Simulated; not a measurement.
Where the states of MgSe lie

```
CELL_PARAMETERS angstrom
4.22147 0.00000 0.00000
-2.11073 3.65590 0.00000
0.00000 0.00000 6.81672
ATOMIC_POSITIONS crystal
Mg 0.66667 0.33333 0.49831
Mg 0.33333 0.66667 0.99831
Se 0.66667 0.33333 0.87669
Se 0.33333 0.66667 0.37669
```

The cell is the one relaxed in the Materials Project (mp-1018040), not relaxed further here; entries there can be hypothetical.

Level of theory: DFT, PBEsol, all-electron LAPW, scalar-relativistic.

The runs use a Γ-centred 7×7×4 k mesh, Fermi–Dirac smearing of 0.01 eV, basis error target 0.5 meV/atom, no spin polarisation.

States per eV and cell, averaged over 0.6 eV, from -3.3 to 5.5 eV, with energies (bin centres) from the valence-band top; empty bins are left out. The partial columns, the largest 3 alone, are projections on Löwdin-orthogonalised atomic shells (those that the program's projection atoms carry: the occupied ones and, for some elements, an empty d or f shell; other empty shells have no column), summed over atoms of an element. Weights on diffuse s and p shells depend on that basis and aren't pure angular character.

```tsv
E (eV)	total	Se 4p	Mg 3s	Se 4s
-3.1	2.03	1.56	0.43	0.02
-2.5	3.63	2.78	0.71	0.09
-1.9	2.24	1.98	0.17	0.04
-1.3	4.02	3.76	0.11	0.02
-0.7	6.44	6.20	0.05	0.01
-0.1	1.64	1.61	0.00	0.00
2.9	0.02	0.00	0.01	0.00
3.5	0.13	0.02	0.08	0.03
4.1	1.52	0.14	0.50	0.10
4.7	3.68	0.27	0.88	0.12
5.3	1.58	0.15	0.41	0.03
```

Problem. Which of the resolved shells contributes most in the top eV of the valence band?

Solution. Se 4p, with 97 % of all states there; Mg 3s follows with 1 %.

Run time: the run behind this (4 atoms in its input) took 80 s (wall time) on one thread of Arm Neoverse V1, with a peak memory of 0.38 GiB. The command was `dft run input.yaml --threads 1 --pin off --max-ram 6144MiB --backend cpu --events-out ev --progress --plain --runs-dir out`. The host was shared with other jobs. The program was a development build.
